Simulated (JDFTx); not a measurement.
# NbC (Niobocarbide) (Fm-3m) in JDFTx: settings compared

Aim: see how the results for NbC (Niobocarbide) move with the level of theory and the settings. Levels: PBE, LDA, PBEsol, RPBE. Tasks: band structure.

Program: JDFTx 1.7.0 (patched build). These are calculated values, not measurements. Logs are shortened: lines on timing, memory, paths and dates and some standing lists are left out, and cuts for length are marked. The log counts tension as positive stress, the text compression.

### Step 1. Starting point

It takes space group Fm-3m (No. 225, cubic). The conventional cell has a = 4.469 Å, b = 4.469 Å, c = 4.469 Å, α = 90.00°, β = 90.00°, γ = 90.00°. Nb (site symmetry m-3m) is surrounded by 6 C at 2.23 Å. C (site symmetry m-3m) is surrounded by 6 Nb at 2.23 Å.

### Step 2. Band structure, PBE

Contents of bands.in:

```
lattice \
    0.0000000000     2.2345500000     2.2345500000 \
    2.2345500000     0.0000000000     2.2345500000 \
    2.2345500000     2.2345500000     0.0000000000
latt-scale 1.889726124626 1.889726124626 1.889726124626
coords-type Lattice
ion Nb     0.0000000000     0.0000000000     0.0000000000 1
ion C      0.5000000000     0.5000000000     0.5000000000 1

ion-species pseudo/Nb.upf
ion-species pseudo/C.upf
elec-cutoff 41 328
elec-ex-corr gga-PBE
elec-smearing Fermi 0.0018374661
elec-n-bands 14
electronic-minimize nIterations 30 energyDiffThreshold 1e-06
davidson-band-ratio 1.3
forces-output-coords Cartesian
include path.kpoints
symmetries none
fix-electron-density run.$VAR

dump-name bands.$VAR
dump End Ecomponents EigStats BandEigs Kpoints Forces
```

Contents of path.kpoints:

```
kpoint +0.0000000000 +0.0000000000 +0.0000000000 0.020000000000
kpoint +0.0714285714 +0.0000000000 +0.0714285714 0.020000000000
kpoint +0.1428571429 +0.0000000000 +0.1428571429 0.020000000000
kpoint +0.2142857143 +0.0000000000 +0.2142857143 0.020000000000
kpoint +0.2857142857 +0.0000000000 +0.2857142857 0.020000000000
kpoint +0.3571428571 +0.0000000000 +0.3571428571 0.020000000000
kpoint +0.4285714286 +0.0000000000 +0.4285714286 0.020000000000
kpoint +0.5000000000 +0.0000000000 +0.5000000000 0.020000000000
kpoint +0.5000000000 +0.0833333333 +0.5833333333 0.020000000000
kpoint +0.5000000000 +0.1666666667 +0.6666666667 0.020000000000
kpoint +0.5000000000 +0.2500000000 +0.7500000000 0.020000000000
kpoint +0.4375000000 +0.3125000000 +0.7500000000 0.020000000000
kpoint +0.3750000000 +0.3750000000 +0.7500000000 0.020000000000
kpoint +0.3281250000 +0.3281250000 +0.6562500000 0.020000000000
kpoint +0.2812500000 +0.2812500000 +0.5625000000 0.020000000000
kpoint +0.2343750000 +0.2343750000 +0.4687500000 0.020000000000
kpoint +0.1875000000 +0.1875000000 +0.3750000000 0.020000000000
kpoint +0.1406250000 +0.1406250000 +0.2812500000 0.020000000000
kpoint +0.0937500000 +0.0937500000 +0.1875000000 0.020000000000
kpoint +0.0468750000 +0.0468750000 +0.0937500000 0.020000000000
kpoint +0.0000000000 +0.0000000000 +0.0000000000 0.020000000000
kpoint +0.0833333333 +0.0833333333 +0.0833333333 0.020000000000
kpoint +0.1666666667 +0.1666666667 +0.1666666667 0.020000000000
kpoint +0.2500000000 +0.2500000000 +0.2500000000 0.020000000000
kpoint +0.3333333333 +0.3333333333 +0.3333333333 0.020000000000
kpoint +0.4166666667 +0.4166666667 +0.4166666667 0.020000000000
kpoint +0.5000000000 +0.5000000000 +0.5000000000 0.020000000000
kpoint +0.5250000000 +0.4500000000 +0.5250000000 0.020000000000
kpoint +0.5500000000 +0.4000000000 +0.5500000000 0.020000000000
kpoint +0.5750000000 +0.3500000000 +0.5750000000 0.020000000000
kpoint +0.6000000000 +0.3000000000 +0.6000000000 0.020000000000
kpoint +0.6250000000 +0.2500000000 +0.6250000000 0.020000000000
kpoint +0.5625000000 +0.2500000000 +0.6875000000 0.020000000000
kpoint +0.5000000000 +0.2500000000 +0.7500000000 0.020000000000
kpoint +0.5000000000 +0.2916666667 +0.7083333333 0.020000000000
kpoint +0.5000000000 +0.3333333333 +0.6666666667 0.020000000000
kpoint +0.5000000000 +0.3750000000 +0.6250000000 0.020000000000
kpoint +0.5000000000 +0.4166666667 +0.5833333333 0.020000000000
kpoint +0.5000000000 +0.4583333333 +0.5416666667 0.020000000000
kpoint +0.5000000000 +0.5000000000 +0.5000000000 0.020000000000
kpoint +0.4791666667 +0.4791666667 +0.5416666667 0.020000000000
kpoint +0.4583333333 +0.4583333333 +0.5833333333 0.020000000000
kpoint +0.4375000000 +0.4375000000 +0.6250000000 0.020000000000
kpoint +0.4166666667 +0.4166666667 +0.6666666667 0.020000000000
kpoint +0.3958333333 +0.3958333333 +0.7083333333 0.020000000000
kpoint +0.3750000000 +0.3750000000 +0.7500000000 0.020000000000
kpoint +0.6250000000 +0.2500000000 +0.6250000000 0.020000000000
kpoint +0.5833333333 +0.1666666667 +0.5833333333 0.020000000000
kpoint +0.5416666667 +0.0833333333 +0.5416666667 0.020000000000
kpoint +0.5000000000 +0.0000000000 +0.5000000000 0.020000000000
```

Potentials or basis: PseudoDojo-SR-PBE-0.5-standard with smoothed tails.

Command:

```bash
jdftx -c 1 -i bands.in -o bands.out
```

Log:

```text
*************** JDFTx 1.7.0 (patched build) ***************

Input parsed successfully to the following command list (including defaults):
[... the input with its defaults ...]

---------- Initializing the Grid ----------
R =
[            0      4.22269      4.22269  ]
[      4.22269            0      4.22269  ]
[      4.22269      4.22269            0  ]
unit cell volume = 150.59
G =
[  -0.743979   0.743979   0.743979  ]
[   0.743979  -0.743979   0.743979  ]
[   0.743979   0.743979  -0.743979  ]
Minimum fftbox size, Smin = [  52  52  52  ]
Chosen fftbox size, S = [  54  54  54  ]

---------- Initializing tighter grid for wavefunction operations ----------
R =
[            0      4.22269      4.22269  ]
[      4.22269            0      4.22269  ]
[      4.22269      4.22269            0  ]
unit cell volume = 150.59
G =
[  -0.743979   0.743979   0.743979  ]
[   0.743979  -0.743979   0.743979  ]
[   0.743979   0.743979  -0.743979  ]
Minimum fftbox size, Smin = [  36  36  36  ]
Chosen fftbox size, S = [  36  36  36  ]

---------- Exchange Correlation functional ----------
Initalized PBE GGA exchange.
Initalized PBE GGA correlation.

---------- Setting up pseudopotentials ----------
Width of ionic core gaussian charges (only for fluid interactions / plotting) set to 0

Reading pseudopotential file 'pseudo/Nb.upf':
  'Nb' pseudopotential, 'PBE' functional
  Generated using ONCVPSP code by D. R. Hamann
  13 valence electrons, 4 orbitals, 6 projectors, 1001 radial grid points, with lMax = 2
    4S    l: 0   occupation:  2.0   eigenvalue: -2.145937
    4P    l: 1   occupation:  6.0   eigenvalue: -1.268628
    4D    l: 2   occupation:  4.0   eigenvalue: -0.111731
    5S    l: 0   occupation:  1.0   eigenvalue: -0.146340
  Core radius for overlap checks: 1.37 bohrs.

Reading pseudopotential file 'pseudo/C.upf':
  'C' pseudopotential, 'PBE' functional
  Generated using ONCVPSP code by D. R. Hamann
  4 valence electrons, 2 orbitals, 4 projectors, 1001 radial grid points, with lMax = 1
    2S    l: 0   occupation:  2.0   eigenvalue: -0.505335
    2P    l: 1   occupation:  2.0   eigenvalue: -0.194238
  Core radius for overlap checks: 1.21 bohrs.

Initialized 2 species with 2 total atoms.

Folded 50 k-points by 1x1x1 to 50 k-points.

---------- Setting up k-points, bands, fillings ----------
No reducable k-points.
Computing the number of bands and number of electrons
Calculating initial fillings.
nElectrons:  17.000000   nBands: 14   nStates: 50

----- Setting up reduced wavefunction bases (one per k-point) -----
average nbasis = 1888.720 , ideal nbasis = 1888.281

---------- Setting up ewald sum ----------
Optimum gaussian width for ewald sums = 1.917872 bohr.
Real space sum over 1331 unit cells with max indices [  5  5  5  ]
Reciprocal space sum over 2197 terms with max indices [  6  6  6  ]

---------- Allocating electronic variables ----------
Reading n from file 'run.n' ... done
Initializing wave functions:  linear combination of atomic orbitals

----------- Band structure minimization -------------
Minimization will be done independently for each quantum number.

---- Minimization of quantum number:     0  [ +0.0000000 +0.0000000 +0.0000000 ]  0.040000000 ----
BandDavidson: Iter:   0  Eband: +0.161726642367110
BandDavidson: Iter:   1  Eband: +0.156085400639239  dEband: -5.641242e-03
BandDavidson: Iter:   2  Eband: +0.155720360033002  dEband: -3.650406e-04
BandDavidson: Iter:   3  Eband: +0.155685881916608  dEband: -3.447812e-05
[... 634 lines of inner loops ...]
BandDavidson: Iter:   7  Eband: +0.171473346617312  dEband: -1.601380e-06
BandDavidson: Iter:   8  Eband: +0.171472902531133  dEband: -4.440862e-07
BandDavidson: Converged (dEband<1.000000e-06)
	FillingsUpdate:  mu: +0.689251145  nElectrons: 17.000000
WARNING: these k-points are no uniform mesh, so that mu and the fillings of partly filled bands are only those of these points: take mu from the calculation that made the density or potential.

Dumping 'bands.eigStats' ...
	eMin: -1.351165 at state 0 ( [ +0.000000 +0.000000 +0.000000 ] spin 0 )
	HOMO: +0.686418 at state 12 ( [ +0.375000 +0.375000 -0.250000 ] spin 0 )
	mu  : +0.689251
	LUMO: +0.689618 at state 0 ( [ +0.000000 +0.000000 +0.000000 ] spin 0 )
	eMax: +1.176366 at state 33 ( [ +0.500000 +0.250000 -0.250000 ] spin 0 )
	HOMO-LUMO gap: +0.003200
	Optical gap  : +0.023603 at state 19 ( [ +0.046875 +0.046875 +0.093750 ] spin 0 )
Done!
[note: mu, HOMO and LUMO in a band run belong to the points of the path alone and aren't those of the crystal]
```

Wall time 12 s (1 thread of Arm Neoverse V2, shared host); peak memory 0.09 GiB.

What came out:

```yaml
Band_gap_along_the_path: none (metal or under the smearing width)
```

Levels at the corners of the path, in eV from the Fermi level:
```
point  band 4  band 5  band 6  band 7  band 8  band 9  band 10  band 11  band 12
    Γ  -31.41  -13.38   -1.25   -1.25   -1.25   -0.15    -0.15    -0.15     0.42
    X  -31.70  -12.05   -4.11   -3.79   -1.25   -1.25     2.06     3.29     3.29
    W  -31.71  -11.24   -4.58   -4.32   -4.32    1.60     1.60     3.30     5.28
    K  -31.63  -11.33   -5.09   -4.16   -3.44   -0.24     2.55     3.48     5.64
    Γ  -31.41  -13.38   -1.25   -1.25   -1.25   -0.15    -0.15    -0.15     0.42
    L  -31.49   -9.72   -7.50   -5.07   -5.07    2.19     2.19     3.63     5.89
    U  -31.63  -11.33   -5.09   -4.16   -3.44   -0.24     2.55     3.48     5.64
    W  -31.71  -11.24   -4.58   -4.32   -4.32    1.60     1.60     3.30     5.28
    L  -31.49   -9.72   -7.50   -5.07   -5.07    2.19     2.19     3.63     5.89
    K  -31.63  -11.33   -5.09   -4.16   -3.44   -0.24     2.55     3.48     5.64
    U  -31.63  -11.33   -5.09   -4.16   -3.44   -0.24     2.55     3.48     5.64
    X  -31.70  -12.05   -4.11   -3.79   -1.25   -1.25     2.06     3.29     3.29
```

### Step 3. Band structure, LDA

Edit bands.in of step 2 so:

```diff
@@ -12,3 +12,3 @@
 elec-cutoff 41 328
-elec-ex-corr gga-PBE
+elec-ex-corr lda-PW
 elec-smearing Fermi 0.0018374661
```

path.kpoints is that of step 2.

Potentials or basis: PseudoDojo-SR-LDA-0.4.1-standard with smoothed tails.

Command:

```bash
jdftx -c 1 -i bands.in -o bands.out
```

Wall time 12 s (1 thread of Arm Neoverse V2, shared host); peak memory 0.11 GiB.

Results (log left out):

```
Band gap along the path : none (metal or under the smearing width)
```

Levels at the corners of the path, in eV from the Fermi level:
| point | band 5 | band 6 | band 7 | band 8 | band 9 | band 10 | band 11 | band 12 |
| --- | --- | --- | --- | --- | --- | --- | --- | --- |
| Γ | -13.23 | -1.27 | -1.27 | -1.27 | -0.13 | -0.13 | -0.13 | 0.42 |
| X | -11.88 | -4.13 | -3.75 | -1.22 | -1.22 | 2.07 | 3.29 | 3.29 |
| W | -11.05 | -4.57 | -4.30 | -4.30 | 1.60 | 1.60 | 3.30 | 5.27 |
| K | -11.14 | -5.08 | -4.12 | -3.42 | -0.24 | 2.54 | 3.48 | 5.66 |
| Γ | -13.23 | -1.27 | -1.27 | -1.27 | -0.13 | -0.13 | -0.13 | 0.42 |
| L | -9.49 | -7.50 | -5.06 | -5.06 | 2.19 | 2.19 | 3.61 | 5.93 |
| U | -11.14 | -5.08 | -4.12 | -3.42 | -0.24 | 2.54 | 3.48 | 5.66 |
| W | -11.05 | -4.57 | -4.30 | -4.30 | 1.60 | 1.60 | 3.30 | 5.27 |
| L | -9.49 | -7.50 | -5.06 | -5.06 | 2.19 | 2.19 | 3.61 | 5.93 |
| K | -11.14 | -5.08 | -4.12 | -3.42 | -0.24 | 2.54 | 3.48 | 5.66 |
| U | -11.14 | -5.08 | -4.12 | -3.42 | -0.24 | 2.54 | 3.48 | 5.66 |
| X | -11.88 | -4.13 | -3.75 | -1.22 | -1.22 | 2.07 | 3.29 | 3.29 |

### Step 4. Band structure, PBEsol

Edit bands.in of step 3 so:

```diff
@@ -1,6 +1,5 @@
 lattice \
-    0.0000000000     2.2345500000     2.2345500000 \
-    2.2345500000     0.0000000000     2.2345500000 \
-    2.2345500000     2.2345500000     0.0000000000
-latt-scale 1.889726124626 1.889726124626 1.889726124626
+    0.0000000000     4.2226875118     4.2226875118 \
+    4.2226875118     0.0000000000     4.2226875118 \
+    4.2226875118     4.2226875118     0.0000000000
 coords-type Lattice
@@ -12,3 +11,3 @@
 elec-cutoff 41 328
-elec-ex-corr lda-PW
+elec-ex-corr gga-PBEsol
 elec-smearing Fermi 0.0018374661
```

path.kpoints is that of step 3.

Potentials or basis: PseudoDojo-SR-PBEsol-0.4.1-standard with smoothed tails.

Command:

```bash
jdftx -c 1 -i bands.in -o bands.out
```

Run time: 12 s. Hardware: 1 thread of Arm Neoverse V2, shared host; peak memory 0.11 GiB.

Results (log left out):

| Item | Value |
| --- | --- |
| Band gap along the path | none (metal or under the smearing width) |

Levels at the corners of the path, in eV from the Fermi level:
| point | band 4 | band 5 | band 6 | band 7 | band 8 | band 9 | band 10 | band 11 | band 12 |
| --- | --- | --- | --- | --- | --- | --- | --- | --- | --- |
| Γ | -31.32 | -13.36 | -1.27 | -1.27 | -1.27 | -0.12 | -0.12 | -0.12 | 0.42 |
| X | -31.61 | -12.00 | -4.16 | -3.79 | -1.23 | -1.23 | 2.07 | 3.31 | 3.31 |
| W | -31.62 | -11.18 | -4.58 | -4.34 | -4.34 | 1.61 | 1.61 | 3.32 | 5.27 |
| K | -31.53 | -11.27 | -5.12 | -4.16 | -3.43 | -0.25 | 2.56 | 3.51 | 5.67 |
| Γ | -31.32 | -13.36 | -1.27 | -1.27 | -1.27 | -0.12 | -0.12 | -0.12 | 0.42 |
| L | -31.40 | -9.64 | -7.53 | -5.07 | -5.07 | 2.21 | 2.21 | 3.64 | 5.83 |
| U | -31.53 | -11.27 | -5.12 | -4.16 | -3.43 | -0.25 | 2.56 | 3.51 | 5.67 |
| W | -31.62 | -11.18 | -4.58 | -4.34 | -4.34 | 1.61 | 1.61 | 3.32 | 5.27 |
| L | -31.40 | -9.64 | -7.53 | -5.07 | -5.07 | 2.21 | 2.21 | 3.64 | 5.83 |
| K | -31.53 | -11.27 | -5.12 | -4.16 | -3.43 | -0.25 | 2.56 | 3.51 | 5.67 |
| U | -31.53 | -11.27 | -5.12 | -4.16 | -3.43 | -0.25 | 2.56 | 3.51 | 5.67 |
| X | -31.61 | -12.00 | -4.16 | -3.79 | -1.23 | -1.23 | 2.07 | 3.31 | 3.31 |

### Step 5. Band structure, RPBE

Edit bands.in of step 4 so:

```diff
@@ -11,3 +11,3 @@
 elec-cutoff 41 328
-elec-ex-corr gga-PBEsol
+elec-ex-corr gga-x-rpbe gga-c-pbe
 elec-smearing Fermi 0.0018374661
```

path.kpoints is that of step 4.

Potentials or basis: PseudoDojo-SR-PBE-0.5-standard with smoothed tails.

Command:

```bash
jdftx -c 1 -i bands.in -o bands.out
```

Wall time 12 s (1 thread of Arm Neoverse V2, shared host); peak memory 0.11 GiB.

Results (log left out):

```
Band gap along the path : none (metal or under the smearing width)
```

Levels at the corners of the path, in eV from the Fermi level:
| point | band 4 | band 5 | band 6 | band 7 | band 8 | band 9 | band 10 | band 11 | band 12 |
| --- | --- | --- | --- | --- | --- | --- | --- | --- | --- |
| Γ | -31.47 | -13.39 | -1.23 | -1.23 | -1.23 | -0.17 | -0.17 | -0.17 | 0.43 |
| X | -31.75 | -12.06 | -4.10 | -3.82 | -1.27 | -1.27 | 2.06 | 3.29 | 3.29 |
| W | -31.77 | -11.25 | -4.58 | -4.33 | -4.33 | 1.60 | 1.60 | 3.30 | 5.27 |
| K | -31.68 | -11.34 | -5.10 | -4.18 | -3.45 | -0.24 | 2.55 | 3.48 | 5.63 |
| Γ | -31.47 | -13.39 | -1.23 | -1.23 | -1.23 | -0.17 | -0.17 | -0.17 | 0.43 |
| L | -31.55 | -9.75 | -7.50 | -5.07 | -5.07 | 2.20 | 2.20 | 3.63 | 5.88 |
| U | -31.68 | -11.34 | -5.10 | -4.18 | -3.45 | -0.24 | 2.55 | 3.48 | 5.63 |
| W | -31.77 | -11.25 | -4.58 | -4.33 | -4.33 | 1.60 | 1.60 | 3.30 | 5.27 |
| L | -31.55 | -9.75 | -7.50 | -5.07 | -5.07 | 2.20 | 2.20 | 3.63 | 5.88 |
| K | -31.68 | -11.34 | -5.10 | -4.18 | -3.45 | -0.24 | 2.55 | 3.48 | 5.63 |
| U | -31.68 | -11.34 | -5.10 | -4.18 | -3.45 | -0.24 | 2.55 | 3.48 | 5.63 |
| X | -31.75 | -12.06 | -4.10 | -3.82 | -1.27 | -1.27 | 2.06 | 3.29 | 3.29 |
